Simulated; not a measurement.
Crystal: Br.

```
Br
1.0
    -1.42349    1.42349    3.57752
     1.42349   -1.42349    3.57752
     1.42349    1.42349   -3.57752
Br
1
Direct
  0.00000 0.00000 0.00000
```

| Quantity | Value |
| --- | --- |
| Program | unnamed code |
| Task | relaxation of cell and atoms |
| Functional | revPBE |
| Potentials or basis | built-in PAW |
| Cutoff | 420 eV (not typed: the program's choice for these potentials) |
| k mesh | 13 × 13 × 13 |
| Occupations | fermi-dirac, width 0.05 eV |
| Spin | no spin polarisation |

At the start: volume 29.00 Å³/atom.

Problem. How do energy, volume and symmetry change on relaxing?

Solution. It ends after 19 steps and the volume is 46.80 Å³/atom (+61.4 %); space group I4/mmm (No. 139, to 0.05 Å).

Step by step:
| step | energy change (eV) | largest force (eV/Å) | volume (Å³) |
| --- | --- | --- | --- |
| 1 | 0.0000 | 0.0000 | 29.00 |
| 2 | -0.0306 | 0.0000 | 31.59 |
| 3 | -0.0455 | 0.0000 | 33.22 |
| 4 | -0.0557 | 0.0000 | 34.61 |
| 5 | -0.0609 | 0.0000 | 36.04 |
| 6 | -0.0613 | 0.0000 | 36.57 |
| 7 | -0.0613 | 0.0000 | 36.50 |
| 8 | -0.0670 | 0.0000 | 36.50 |
| 9 | -0.0713 | 0.0000 | 37.79 |
| 10 | -0.0748 | 0.0000 | 39.29 |
| 11 | -0.0770 | 0.0000 | 40.74 |
| 12 | -0.0778 | 0.0000 | 42.21 |
| 13 | -0.0790 | 0.0000 | 42.21 |
| 14 | -0.0799 | 0.0000 | 43.40 |
| 15 | -0.0805 | 0.0000 | 44.87 |
| 16 | -0.0808 | 0.0000 | 46.34 |
| 17 | -0.0808 | 0.0000 | 46.95 |
| 18 | -0.0808 | 0.0000 | 46.80 |
| 19 | -0.0811 | 0.0000 | 46.80 |

Final structure:
```yaml
crystal:
  lattice:
    - [-1.45012, 1.45012, 5.56439]
    - [1.45012, -1.45012, 5.56439]
    - [1.45012, 1.45012, -5.56439]
  atoms:
    - { symbol: Br, position: [0.00000, 0.00000, 0.00000] }
```

Caveat: the volume moved by over 15 %; the plane-wave basis is chosen anew once the cell has moved, so the energies of steps on either side of that aren't comparable; an odd number of electrons without spin polarisation forces a metal; a magnetic or distorted state may lie lower; the PAW data sets come from PBE, with cores solved anew for the run's functional, which leaves a small shift of forces and pressure.

Time and hardware: the revPBE cell relaxation behind this needed 54 s of wall time on 2 threads of Arm Neoverse V1, with a peak memory of 0.45 GiB. The command was `dft run input.yaml --threads 2 --pin off --max-ram 5632MiB --backend cpu --events-out ev --progress --plain --runs-dir out`. The host was shared, and the program was a development build.
